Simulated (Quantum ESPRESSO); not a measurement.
## TiRh under changes of volume

One of the cells (15.116 Å³/atom); the others are scaled copies at fixed shape and fractional positions:

```
Rh Ti
1.0
     3.11520    0.00000    0.00000
     0.00000    3.11520    0.00000
     0.00000    0.00000    3.11520
Rh Ti
1 1
Cartesian
  0.0000 0.0000 0.0000
  1.5576 1.5576 1.5576
```

The cell comes from a database or a generator and needn't be the stable form of this composition.

- Program: Quantum ESPRESSO 7.5
- Functional: PBEsol
- Potentials or basis: GBRV 1.5 PBEsol
- Cutoff: 612 eV
- Density cutoff: 4898 eV
- k mesh: 9 × 9 × 9
- Occupations: fermi-dirac, width 0.05 eV
- Spin: no spin polarisation

```csv
volume (Å³/atom),energy over the lowest point (meV/atom),pressure (GPa)
14.209,3.79,4.3
14.511,0.00,-0.3
14.813,4.38,-4.3
15.116,16.05,-8.0
15.418,?,?
15.720,58.23,-14.1
16.023,87.39,-16.7
```

Q: What does the run at 15.418 Å³/atom give?

A: Energy over the lowest point 34.24 meV/atom; pressure -11.2 GPa.

Worked out: A Birch-Murnaghan fit of order 3 (a polynomial in V^(-2/3)) to the other rows has its minimum at 14.49 Å³/atom with B0 = V·E''(V) = 209 GPa and B' = 4.6. It gives 34.26 meV/atom at 15.418 Å³/atom, against the run's 34.24, and -dE/dV = -11.2 GPa, against -11.2.

Energies are extrapolated to zero smearing.

Timing: 7 timed runs behind this (PBEsol single point; inputs of 2 atoms) took 12 to 19 s of wall time each (median 13 s), on 2 MPI ranks of Arm Neoverse V1. Launch command: `OMP_NUM_THREADS=1 mpirun -n 2 pw.x -nk 2 -in pw.in > pw.out`. The hosts were shared with other jobs, which can slow a run.
